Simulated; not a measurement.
Two inputs for SiO2

Cell: a COD entry (perhaps calculated rather than measured), its atoms then relaxed with PBE in this cell.

Space group I2_12_12_1 (No. 24); a = 4.1154, b = 4.4201, c = 15.5724 Å.

```csv
site,Wyckoff,site symmetry,x,y,z
Si1,4c,..2,0.0000,0.2500,0.3108
Si3,4c,..2,0.5000,0.7500,0.0627
O5,8d,1,0.7397,0.5659,0.1282
O9,4a,2..,0.8224,0.0000,0.2500
O11,4b,.2.,0.7500,0.0563,0.5000
```

One atom of each set is listed; the run and its k-mesh use a cell of 12 atoms with edges of 8.35, 8.35, 8.35 Å.

Reference run. Level of theory: DFT, PBE, plane waves and PAW, scalar-relativistic, 420 eV cutoff, Γ-centred 6×6×6 k-points, Fermi–Dirac smearing 0.02 eV.

Q: The input is changed as follows: `magnetization`: not typed → {spin_polarized: true}; `total_charge`: not typed → 1; `scf.algorithm`: not typed → density_mixing. What happens to V_zz (10²¹ V/m²) and η?

A: 

| site | V_zz reference | η reference | V_zz changed | η changed |
| --- | --- | --- | --- | --- |
| Si1 | 1.29 | 0.50 | 1.35 | 0.43 |
| Si3 | 4.67 | 0.05 | 4.63 | 0.06 |
| O5 | 8.75 | 0.69 | 6.79 | 0.49 |
| O9 | 8.74 | 0.54 | 7.35 | 0.11 |
| O11 | 9.27 | 0.83 | 6.98 | 0.37 |

The largest change of V_zz is on O11, from 9.27 to 6.98. In per cent, |V_zz| changes by -1 on Si, -25 to -16 on O (all sites that start above 2). Where |V_zz| stays above 0.1, η moves most on O11, from 0.83 to 0.37. The changed cell holds a charge of +1 on a uniform background, so it isn't the neutral crystal. At these positions, which the reference run relaxed to, the changed run has forces up to 0.3 eV/Å, so its atoms aren't at their own equilibrium. The gap no longer holds the Fermi energy in the changed run, so its gradients also hang on the k-mesh and the smearing. The absolute magnetisation of the cell goes from 0.0 to 1.1 μB. New warnings: no starting moments.

On the reference run: At this cell the principal stresses reach 5 GPa in size with PBE, which can matter for small gradients.

Of two timed runs behind this (inputs of 12 atoms), the shorter needed 36 s of wall time and the longer 44 s, on 4 threads of Arm Neoverse N1. Launch command: `dft run input.yaml --threads 4 --pin off --max-ram 8192MiB --backend cpu --events-out ev --progress --plain --runs-dir out`. The hosts were shared with other jobs. The program was a development build.
